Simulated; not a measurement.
Density of states of AlClO

```cif
data_structure
_symmetry_space_group_name_H-M 'Pmmn:1'
_symmetry_Int_Tables_number 59
_cell_length_a 3.6100
_cell_length_b 3.6200
_cell_length_c 7.6700
_cell_angle_alpha 90.000
_cell_angle_beta 90.000
_cell_angle_gamma 90.000
_cell_volume 100.23
loop_
_atom_site_label
_atom_site_type_symbol
_atom_site_symmetry_multiplicity
_atom_site_Wyckoff_symbol
_atom_site_fract_x
_atom_site_fract_y
_atom_site_fract_z
_atom_site_occupancy
Al1 Al 2 b 0.00000 0.50000 0.07000 1
Cl1 Cl 2 a 0.50000 0.50000 0.30000 1
O1 O 2 a 0.50000 0.50000 0.94000 1
```

The runs use the primitive cell with vectors (3.610, 0.000, 0.000), (0.000, 3.620, 0.000), (0.000, 0.000, 7.670) Å, to which the k mesh refers.

It takes space group Pmmn (No. 59, orthorhombic). The conventional cell has a = 3.610 Å, b = 3.620 Å, c = 7.670 Å, α = 90.00°, β = 90.00°, γ = 90.00°. Around Al (site symmetry mm2) lie 4 O at 1.81 to 2.06 Å. Around Cl (site symmetry mm2) lie 2 Al at 2.52 Å and 1 O at 2.76 Å. O (site symmetry mm2) is surrounded by 4 Al at 1.81 to 2.06 Å.

The geometry is COD entry 9009194, unchecked; take it as a test cell.

The calculation used DFT, PBE, all-electron LAPW, scalar-relativistic.

Numerical set-up: a Γ-centred 7×7×4 k mesh, Fermi–Dirac smearing of 0.03 eV, basis error target 0.5 meV/atom, no spin polarisation.

States per eV and cell, averaged over 0.6 eV, from -8.8 to 6.0 eV, with energies (bin centres) from the valence-band top; empty bins are left out. The partial columns, the largest 4 alone, are projections on Löwdin-orthogonalised atomic shells (those that the program's projection atoms carry: the occupied ones and, for some elements, an empty d or f shell; other empty shells have no column), summed over atoms of an element. Weights on diffuse s and p shells depend on that basis and aren't pure angular character.

```csv
E (eV),total,Cl 3p,O 2p,Al 3s,Al 3p
-8.6,0.18,0.00,0.12,0.05,0.01
-8.0,1.48,0.03,1.01,0.32,0.08
-7.4,2.32,0.04,1.63,0.30,0.26
-6.8,1.28,0.03,0.90,0.15,0.12
-6.2,1.57,0.04,1.12,0.08,0.24
-5.6,2.04,0.11,1.47,0.04,0.30
-5.0,2.15,0.21,1.51,0.04,0.27
-4.4,3.43,0.48,2.40,0.09,0.32
-3.8,4.73,0.48,3.83,0.08,0.23
-3.2,0.82,0.04,0.73,0.02,0.02
-2.6,1.00,0.71,0.14,0.02,0.11
-2.0,3.62,2.66,0.49,0.10,0.25
-1.4,4.69,4.03,0.34,0.03,0.20
-0.8,7.56,6.21,1.08,0.02,0.15
-0.2,3.14,2.84,0.24,0.00,0.02
4.0,0.30,0.04,0.01,0.15,0.02
4.6,0.86,0.09,0.05,0.46,0.08
5.2,1.49,0.15,0.14,0.68,0.22
5.8,2.14,0.22,0.22,0.96,0.34
```

Question: Which of the resolved shells contributes most in the top eV of the valence band?

Answer: Cl 3p, with 85 % of all states there; O 2p follows with 13 %.

Run time: the run behind this (6 atoms in its input) took 1.7 min on 2 threads (processor not recorded). The program was a development build.
